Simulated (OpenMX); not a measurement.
# SiO2 (I4_122) in OpenMX: notebook

One crystal, SiO2, is run at these levels: LDA; tasks: band structure, single point, equation of state.

Everything below comes from runs of OpenMX 3.8.5. Logs are shortened: lines on timing, memory, paths and dates and some standing lists are left out, and cuts for length are marked.

### Step 1. The crystal as given

It takes space group I4_122 (No. 98, tetragonal). The conventional cell has a = 5.676 Å, b = 5.676 Å, c = 11.320 Å, α = 90.00°, β = 90.00°, γ = 90.00°. Around Si (site symmetry 2) lie 4 O at 1.63 to 1.64 Å. O (site symmetry 2) is surrounded by 2 Si at 1.63 Å. Around O (site symmetry 2) lie 2 Si at 1.64 Å.

The cell comes from a database or a generator and needn't be the stable form of this composition.

### Step 2. Band structure, LDA

SiO2.dat

```
System.CurrrentDirectory             ./
System.Name                          SiO2
DATA.PATH                            ./DFT_DATA13
level.of.stdout                      1
level.of.fileout                     1
Species.Number                       2
<Definition.of.Atomic.Species
  Si  Si7.0-s2p2d1           Si_CA13
  O   O6.0-s2p2d1            O_CA13
Definition.of.Atomic.Species>

Atoms.Number                         12
Atoms.SpeciesAndCoordinates.Unit     FRAC
<Atoms.SpeciesAndCoordinates
    1  Si    0.8750000000    0.2636180000    0.8886180000   2.000  2.000
    2  Si    0.0136180000    0.6250000000    0.8886180000   2.000  2.000
    3  Si    0.7363820000    0.1250000000    0.1113820000   2.000  2.000
    4  Si    0.3750000000    0.9863820000    0.1113820000   2.000  2.000
    5  O     0.6337270000    0.1337270000    0.5000000000   3.000  3.000
    6  O     0.4678770000    0.9678770000    0.9357540000   3.000  3.000
    7  O     0.0321230000    0.5321230000    0.0642460000   3.000  3.000
    8  O     0.1162730000    0.1162730000    0.0000000000   3.000  3.000
    9  O     0.8837270000    0.8837270000    0.0000000000   3.000  3.000
   10  O     0.8662730000    0.3662730000    0.5000000000   3.000  3.000
   11  O     0.2821230000    0.7178770000    0.0000000000   3.000  3.000
   12  O     0.7178770000    0.2821230000    0.0000000000   3.000  3.000
Atoms.SpeciesAndCoordinates>

Atoms.UnitVectors.Unit               Ang
<Atoms.UnitVectors
    -2.8378980000    2.8378980000    5.6602100000
     2.8378980000   -2.8378980000    5.6602100000
     2.8378980000    2.8378980000   -5.6602100000
Atoms.UnitVectors>

scf.XcType                           LDA
scf.SpinPolarization                 off
scf.ElectronicTemperature            580.226
scf.energycutoff                     400.0
scf.maxIter                          100
scf.EigenvalueSolver                 band
scf.Kgrid                            7 7 7
scf.Mixing.Type                      rmm-diisk
scf.Init.Mixing.Weight               0.05
scf.Min.Mixing.Weight                0.001
scf.Max.Mixing.Weight                0.3
scf.Mixing.History                   25
scf.Mixing.StartPulay                8
scf.criterion                        1.0e-8
scf.stress.tensor                    on
MD.Type                              nomd
Band.dispersion                      on
Band.Nkpath                          11
<Band.kpath
   12   0.000000  0.000000  0.000000    0.000000  0.000000  0.500000  G X
    4   0.000000  0.000000  0.500000   -0.125689  0.125689  0.500000  X Y
    6  -0.125689  0.125689  0.500000   -0.312845  0.312845  0.312845  Y S
   11  -0.312845  0.312845  0.312845    0.000000  0.000000  0.000000  S G
    9   0.000000  0.000000  0.000000    0.500000  0.500000 -0.500000  G Z
    6   0.500000  0.500000 -0.500000    0.312845  0.687155 -0.312845  Z S1
    5   0.312845  0.687155 -0.312845    0.000000  0.500000  0.000000  S1 N
    9   0.000000  0.500000  0.000000    0.250000  0.250000  0.250000  N P
    5   0.250000  0.250000  0.250000    0.500000  0.500000 -0.125689  P Y1
    9   0.500000  0.500000 -0.125689    0.500000  0.500000 -0.500000  Y1 Z
    4   0.000000  0.000000  0.500000    0.250000  0.250000  0.250000  X P
Band.kpath>
```

Potentials or basis: OpenMX 2013 LDA set, Si7.0-s2p2d1, O6.0-s2p2d1, grid cutoff 400 Ry.

The run is started by

```bash
openmx SiO2.dat -nt 1 > SiO2.std
```

SiO2.out:

```text
Required cutoff energy (Ryd) for 3D-grids = 400.0000
      Used cutoff energy (Ryd) for 3D-grids = 386.4913, 386.4913, 395.3311
  Num. of grids of a-, b-, and c-axes = 60, 60, 48

  Num.Grid1.    60
  Num.Grid2.    60
  Num.Grid3.    48

  Cell_Volume =   1230.502801587900 (Bohr^3)
  GridVol     =      0.007120965287 (Bohr^3)
  Cell vectors (bohr) of the grid cell (gtv)
    gtv_a = -0.089380826726,  0.089380826726,  0.178270765630
    gtv_b =  0.089380826726, -0.089380826726,  0.178270765630
    gtv_c =  0.111726033407,  0.111726033407, -0.222838457038
    |gtv_a| =  0.218536793814
    |gtv_b| =  0.218536793814
    |gtv_c| =  0.273170992268

***********************************************************

***********************************************************
                  SCF history at MD= 1
***********************************************************

   SCF=   1  NormRD=  1.000000000000  Uele= -38.782851634976
   SCF=   2  NormRD=  4.918214077239  Uele= -38.109775781535
   SCF=   3  NormRD=  4.897657491454  Uele= -38.088058791854
   SCF=   4  NormRD=  2.498431845422  Uele= -35.558417393691
   SCF=   5  NormRD=  1.247329852704  Uele= -34.206473864944
   SCF=   6  NormRD=  0.842973612422  Uele= -33.886636252144
   SCF=   7  NormRD=  0.603471206227  Uele= -33.855913204381
   SCF=   8  NormRD=  0.429243600891  Uele= -33.891394766094
   SCF=   9  NormRD=  0.031056752002  Uele= -34.073259216599
   SCF=  10  NormRD=  0.006846317302  Uele= -34.047292645786
   SCF=  11  NormRD=  0.001990705511  Uele= -34.047789256950
   SCF=  12  NormRD=  0.000333139006  Uele= -34.047942627199
   SCF=  13  NormRD=  0.000086898359  Uele= -34.048004770960
   SCF=  14  NormRD=  0.000005695584  Uele= -34.048020844250
   SCF=  15  NormRD=  0.000001268816  Uele= -34.048019267545
   SCF=  16  NormRD=  0.000000170820  Uele= -34.048020410666
   SCF=  17  NormRD=  0.000000205788  Uele= -34.048020285778
   SCF=  18  NormRD=  0.000000015919  Uele= -34.048020266903
   SCF=  19  NormRD=  0.000000006478  Uele= -34.048020272110

***********************************************************
        Total energy (Hartree) at MD = 1
***********************************************************

  Uele.        -34.048020272110

  Ukin.        101.871820236698
  UH0.       -1747.625523874615
  UH1.           0.436338286626
  Una.        -123.637035992602
[... 182 lines left out ...]
                    Up spin      Down spin     Sum           Diff
      1   Si      1.491065891  1.491065891   2.982131782   0.000000000
      2   Si      1.491050855  1.491050855   2.982101710   0.000000000
      3   Si      1.491065875  1.491065875   2.982131751   0.000000000
      4   Si      1.491050841  1.491050841   2.982101683   0.000000000
      5    O      3.251527506  3.251527506   6.503055013   0.000000000
      6    O      3.257390276  3.257390276   6.514780553   0.000000000
      7    O      3.257390271  3.257390271   6.514780542   0.000000000
      8    O      3.251533772  3.251533772   6.503067544   0.000000000
      9    O      3.251533772  3.251533772   6.503067545   0.000000000
     10    O      3.251527507  3.251527507   6.503055014   0.000000000
     11    O      3.257428837  3.257428837   6.514857675   0.000000000
     12    O      3.257434595  3.257434595   6.514869189   0.000000000

 Sum of MulP: up   =    32.00000 down          =    32.00000
              total=    64.00000 ideal(neutral)=    64.00000

  Decomposed Mulliken populations

    1   Si          Up spin      Down spin     Sum           Diff
            multiple
  s           0    0.294807186  0.294807186   0.589614373   0.000000000
   sum over m      0.294807186  0.294807186   0.589614373   0.000000000
  s           1    0.048694021  0.048694021   0.097388042   0.000000000
   sum over m      0.048694021  0.048694021   0.097388042   0.000000000
   sum over m+mul  0.343501207  0.343501207   0.687002415   0.000000000
  px          0    0.200082788  0.200082788   0.400165576   0.000000000
  py          0    0.186760188  0.186760188   0.373520376   0.000000000
  pz          0    0.192633939  0.192633939   0.385267878   0.000000000
   sum over m      0.579476915  0.579476915   1.158953830   0.000000000
  px          1    0.031732499  0.031732499   0.063464999   0.000000000
  py          1    0.039727435  0.039727435   0.079454871   0.000000000
  pz          1    0.041641094  0.041641094   0.083282188   0.000000000
   sum over m      0.113101029  0.113101029   0.226202057   0.000000000
   sum over m+mul  0.692577944  0.692577944   1.385155887   0.000000000
[... 258 lines left out ...]
   sum over m      2.412797754  2.412797754   4.825595507   0.000000000
  px          1    0.001805013  0.001805013   0.003610026   0.000000000
  py          1    0.001805012  0.001805012   0.003610025   0.000000000
  pz          1   -0.010030682 -0.010030682  -0.020061364   0.000000000
   sum over m     -0.006420656 -0.006420656  -0.012841313   0.000000000
   sum over m+mul  2.406377097  2.406377097   4.812754194   0.000000000
  d3z^2-r^2   0    0.000812314  0.000812314   0.001624627   0.000000000
  dx^2-y^2    0    0.001337734  0.001337734   0.002675468   0.000000000
  dxy         0    0.001402015  0.001402015   0.002804030   0.000000000
  dxz         0    0.001460718  0.001460718   0.002921437   0.000000000
  dyz         0    0.001460718  0.001460718   0.002921436   0.000000000
   sum over m      0.006473499  0.006473499   0.012946998   0.000000000
   sum over m+mul  0.006473499  0.006473499   0.012946998   0.000000000

***********************************************************
       xyz-coordinates (Ang) and forces (Hartree/Bohr)
***********************************************************

<coordinates.forces
  12
    1    Si     0.78677   4.25685   1.41505  -0.000638458769 -0.000006411073 -0.000002509574
    2    Si     4.25685   0.78677  -1.41505  -0.000004368955 -0.000640831787  0.000010127138
    3    Si    -1.41895   2.05113   4.24516   0.000006414740  0.000638453145  0.000002508606
    4    Si     2.05113  -1.41895   7.07526   0.000640827692  0.000004372619 -0.000010126163
    5     O     0.00000   2.83790   1.51385  -0.000017357529 -0.000040212426  0.001797977325
    6     O     4.07452   1.23663   2.83011   0.000085425622  0.000138058880  0.000065595985
    7     O     1.60127  -1.23663   2.83011  -0.000138055507 -0.000085421983 -0.000065595811
    8     O    -0.00000   0.00000   1.31626   0.000024586816  0.000049051752 -0.001800974638
    9     O    -0.00000   0.00000  10.00416  -0.000049059367 -0.000024582211  0.001800974026
   10     O     0.00000   2.83790   4.14636   0.000040212400  0.000017358329 -0.001797976723
   11     O     1.23663  -1.23663   5.66021   0.000009619717 -0.000009620804  0.000000001604
   12     O    -1.23663   1.23663   5.66021  -0.000033475873  0.000033474566 -0.000000001784
coordinates.forces>

***********************************************************
       Fractional coordinates of the final structure
***********************************************************

     1     Si     0.87500000000000   0.26361800000000   0.88861800000000
     2     Si     0.01361800000000   0.62500000000000   0.88861800000000
     3     Si     0.73638200000000   0.12500000000000   0.11138200000000
     4     Si     0.37500000000000   0.98638200000000   0.11138200000000
     5      O     0.63372700000000   0.13372700000000   0.50000000000000
     6      O     0.46787700000000   0.96787700000000   0.93575400000000
     7      O     0.03212300000000   0.53212300000000   0.06424600000000
     8      O     0.11627300000000   0.11627300000000   0.00000000000000
     9      O     0.88372700000000   0.88372700000000   0.00000000000000
    10      O     0.86627300000000   0.36627300000000   0.50000000000000
    11      O     0.28212300000000   0.71787700000000  -0.00000000000000
    12      O     0.71787700000000   0.28212300000000   0.00000000000000
```

It took 5.6 min on 1 thread of Intel Xeon 6975P-C (Granite Rapids), shared host; peak memory 1.1 GiB.

What came out:

| Quantity | Value |
| --- | --- |
| Free energy | -4006.5983 eV |
| Pressure | -2.7 GPa |
| Largest force | 0.093 eV/Å |
| Band gap on the k mesh | 5.16 eV, direct |
| Band gap along the path | 5.16 eV, direct |
| Mulliken charges | Si +1.02; O -0.50, -0.51 e |

Forces in eV/Å, atoms in the order of the input:
```
Si  -0.033  0.000  0.000
Si   0.000 -0.033  0.001
Si   0.000  0.033  0.000
Si   0.033  0.000 -0.001
O   -0.001 -0.002  0.092
O    0.004  0.007  0.003
O   -0.007 -0.004 -0.003
O    0.001  0.003 -0.093
O   -0.003 -0.001  0.093
O    0.002  0.001 -0.092
O    0.000  0.000  0.000
O   -0.002  0.002  0.000
```

Levels at the corners of the path, in eV from the valence-band top:
```tsv
point	band 29	band 30	band 31	band 32	band 33	band 34	band 35	band 36
Γ	-0.64	-0.64	-0.23	0.00	5.16	7.07	7.10	9.26
X	-1.15	-1.10	-0.40	-0.07	6.83	8.30	8.78	8.96
Y	-1.04	-0.86	-0.41	-0.11	6.99	8.11	8.21	8.24
S	-0.64	-0.50	-0.48	-0.27	6.80	7.24	7.72	8.04
Γ	-0.64	-0.64	-0.23	0.00	5.16	7.07	7.10	9.26
Z	-0.77	-0.43	-0.40	-0.40	6.66	6.66	7.89	7.89
S1	-0.64	-0.50	-0.48	-0.27	6.80	7.24	7.72	8.04
N	-0.65	-0.49	-0.46	-0.26	6.67	7.24	7.48	8.68
P	-1.16	-1.16	-0.21	-0.20	7.51	7.51	8.53	8.53
Y1	-1.04	-0.86	-0.41	-0.11	6.99	8.11	8.21	8.24
Z|X	-0.77	-0.43	-0.40	-0.40	6.66	6.66	7.89	7.89
P	-1.16	-1.16	-0.21	-0.20	7.51	7.51	8.53	8.53
```

Caveat: Mulliken charges move with the basis; the basis of atomic orbitals isn't converged, which shifts pressures, moduli and gaps.

(Part 1 of 2 ends here.)
